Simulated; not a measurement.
The system is Al2O3.

```xyz
10
Lattice="2.3988 1.3849 4.4627 -2.3988 1.3849 4.4627 0.0000 -2.7699 4.4627" Properties=species:S:1:pos:R:3 pbc="T T T"
Al    0.0000    0.0000    9.2806
Al    0.0000    0.0000    4.1075
Al    0.0000    0.0000    6.6941
Al    0.0000    0.0000    0.0000
O    -0.6910   -1.2973    5.4640
O    -1.4690   -0.0502    7.9241
O     0.7780   -1.2471    7.9241
O    -0.7780    1.2471    5.4640
O     1.4690    0.0502    5.4640
O     0.6910    1.2973    7.9241
```

Measurements of this composition are mostly on another form, of space group No. 167.

- Program: an electronic-structure code
- Task: relaxation of cell and atoms
- Functional: RPBE
- Dispersion: D3(BJ)
- Potentials or basis: built-in PAW
- Cutoff: 420 eV (not typed: the program's choice for these potentials)
- k mesh: 7 × 7 × 7
- Occupations: fermi-dirac, width 0.05 eV
- Spin: no spin polarisation

At the start: volume 8.90 Å³/atom.

Question: Where does the relaxation end?

Answer: It ends after 8 steps and the volume is 8.61 Å³/atom (-3.2 %); space group R-3 (No. 148, to 0.05 Å).

Step by step:
| step | energy change (eV) | largest force (eV/Å) | volume (Å³) |
| --- | --- | --- | --- |
| 1 | 0.0000 | 0.3280 | 88.96 |
| 2 | -0.0596 | 0.1364 | 87.64 |
| 3 | -0.0811 | 0.1415 | 86.31 |
| 4 | -0.0826 | 0.0900 | 86.23 |
| 5 | -0.0833 | 0.0041 | 86.23 |
| 6 | -0.0728 | 0.0051 | 86.23 |
| 7 | -0.0733 | 0.0064 | 86.13 |
| 8 | -0.0729 | 0.0064 | 86.13 |

Final structure:
```cif
data_structure
_symmetry_space_group_name_H-M 'P 1'
_symmetry_Int_Tables_number 1
_cell_length_a 5.1904
_cell_length_b 5.1904
_cell_length_c 5.1904
_cell_angle_alpha 54.473
_cell_angle_beta 54.473
_cell_angle_gamma 54.473
_cell_volume 86.13
loop_
_atom_site_label
_atom_site_type_symbol
_atom_site_fract_x
_atom_site_fract_y
_atom_site_fract_z
_atom_site_occupancy
Al1 Al 0.69429 0.69429 0.69429 1
Al2 Al 0.30571 0.30571 0.30571 1
Al3 Al 0.50000 0.50000 0.50000 1
Al4 Al 0.00000 0.00000 0.00000 1
O1 O 0.10816 0.39592 0.72539 1
O2 O 0.27461 0.89184 0.60408 1
O3 O 0.60408 0.27461 0.89184 1
O4 O 0.39592 0.72539 0.10816 1
O5 O 0.72539 0.10816 0.39592 1
O6 O 0.89184 0.60408 0.27461 1
```

Caveat: the plane-wave basis is chosen anew once the cell has moved, so the energies of steps on either side of that aren't comparable; the pressure holds a Pulay correction of +0.8 GPa for the finite cutoff; the PAW data sets come from PBE, with cores solved anew for the run's functional, which leaves a small shift of forces and pressure.

A run of the RPBE+D3(BJ) cell relaxation behind this (10 atoms in its input) took 19 s (wall time) on 4 threads of Arm Neoverse V2, with a peak memory of 0.48 GiB. The command was `dft run input.yaml --threads 4 --pin off --max-ram 11264MiB --backend cpu --events-out ev --progress --plain --runs-dir out`. The host was shared with other jobs. The program was a development build.
